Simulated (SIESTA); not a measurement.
Runs of SIESTA 5.4.2 on HgS. The structure is cubic, space group Fm-3m (No. 225). Conventional cell: a = 5.582 Å, b = 5.582 Å, c = 5.582 Å, α = 90.00°, β = 90.00°, γ = 90.00°. Around Hg (site symmetry m-3m) lie 6 S at 2.79 Å. S (site symmetry m-3m) is surrounded by 6 Hg at 2.79 Å. Measurements of this composition are mostly on another form, of space group No. 152.

```csv
task,level,potentials or basis,gap on the mesh (eV),pressure (GPa)
band structure,PBEsol,"PseudoDojo 0.4 standard (PBEsol files), DZP (energy shift 0.003 Ry; two zetas on semicore shells)",none,-4.9
band structure,BLYP,"PseudoDojo 0.4 standard (PBE files), DZP (energy shift 0.003 Ry; two zetas on semicore shells)",none,5.4
band structure,AM05,"PseudoDojo 0.4 standard (PBEsol files), DZP (energy shift 0.003 Ry; two zetas on semicore shells)",none,(a)
band structure,vdW-DF-cx,"PseudoDojo 0.4 standard (PBE files), DZP (energy shift 0.003 Ry; two zetas on semicore shells)",none,-3.6
band structure,LDA,"PseudoDojo 0.4 standard (LDA files), DZP (energy shift 0.003 Ry; two zetas on semicore shells)",none,(b)
```

Alike in all rows: no spin polarisation; cell as given; k mesh 8 × 8 × 8; smearing fermi-dirac 0.05 eV; grid cutoff 800 Ry; energy shift 0.003 Ry.

Question: Fill in the values left out.

Answer: (a) -4.4; (b) -7.1.

Caveats: short orbitals over semicore shells can move pressures by several GPa; the valence orbitals were made in a potential fitted to the semicore shell under them, which widens gaps by tenths of an eV or more; spin-orbit coupling is left out, which moves the levels of the heavy elements; the basis of atomic orbitals isn't converged, which shifts pressures, moduli and gaps; the potentials were made for another functional, which shifts forces and pressure (some runs).

A k mesh can miss the band edges, and the runs leave out spin-orbit coupling on Hg.

A gap of «none» marks a metal or a gap under the smearing width.

Wall times with 2 atoms in the input: PBEsol band structure, 17 s; LDA band structure, 17 s; AM05 band structure, 29 s; BLYP band structure, 30 s; vdW-DF-cx band structure, 62 s. They ran on one thread of AMD EPYC 7R43 (Zen 3) or Intel Xeon 6975P-C (Granite Rapids). Launch command of the longest: `siesta < HgS.fdf > HgS.out 2>&1`. This isn't a like-for-like benchmark. The hosts were shared with other jobs, which can slow a run.
